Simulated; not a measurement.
Hf: energy above lowest point against volume scale

Results calculated with an electronic-structure code, not measured. Free energy against uniform scaling of the volume at fixed shape and fractions; periodic cell, basis, potentials, k mesh and filling as listed.

The cell before it is scaled or strained (space group Im-3m, No. 229):
```
CELL_PARAMETERS angstrom
-1.80500 1.80500 1.80500
1.80500 -1.80500 1.80500
1.80500 1.80500 -1.80500
ATOMIC_POSITIONS crystal
Hf 0.00000 0.00000 0.00000
```

Settings of every row: functional PBE; dispersion none; potentials PAW; wave cutoff 510 eV; density cutoff 2040 eV; k mesh 11x11x11; k shift 0x0x0; occupations methfessel paxton; smearing width 0.1 eV; spin none.

Limits: coarse k mesh, up to 40 meV an atom off; no spin-orbit coupling, which can matter with elements this heavy.

| row | volume scale | V (Å³/atom) | energy above lowest point (meV/atom) |
| --- | --- | --- | --- |
| 1 | 0.94 | 22.112 | 0 |
| 2 | 0.96 | 22.582 | 1.8 |
| 3 | 0.98 | 23.052 | 9.6 |
| 4 | 1 | 23.523 | 22.5 |
| 5 | 1.02 | 23.993 | 40 |
| 6 | 1.04 | 24.464 | ? |
| 7 | 1.06 | 24.934 | 87.2 |

Question: what energy above lowest point should row 6 give?

Worked fit of energy above lowest point. Take u = (V_r/V)^(2/3) − 1 with V_r = 23.288 Å³ an atom, which is twice the finite (Eulerian) strain; such expansions in the strain, on which the Birch-Murnaghan equation of state is built, carry the rest volume and the bulk modulus. The shown rows have u = 0.03515, 0.02074, 0.00681, -0.00667, -0.01969, -0.04451. Least squares give energy above lowest point = 15.42 − 957.7 × u + 14721 × u² meV/atom; a straight line predicts inner rows, each left out in turn, worse (root mean square 9.2 against 0.073 meV/atom). The rows lie off it by 0.1, -0.1, 0.0, 0.0, 0.0, 0.0. Its lowest point lies at u = 0.0325, or V = 22.2 Å³ an atom, and the curvature there gives the bulk modulus at fixed shape and fractions, B = (4/9)(1 + u)² E″(u)/V = 101 GPa. The withheld row has u = -0.03231, so the fit gives 15.42 − 957.7 × (-0.03231) + 14721 × (-0.03231)² = 61.7 meV/atom.

The calculation gave 61.7 meV/atom. The fit meets it to the printed digit.

Timing: 7 timed runs behind this took 0.79 to 0.92 s of wall time each (median 0.84 s), on one thread of Arm Neoverse V2. The hosts were shared, so the times are rough. The program was a development build.
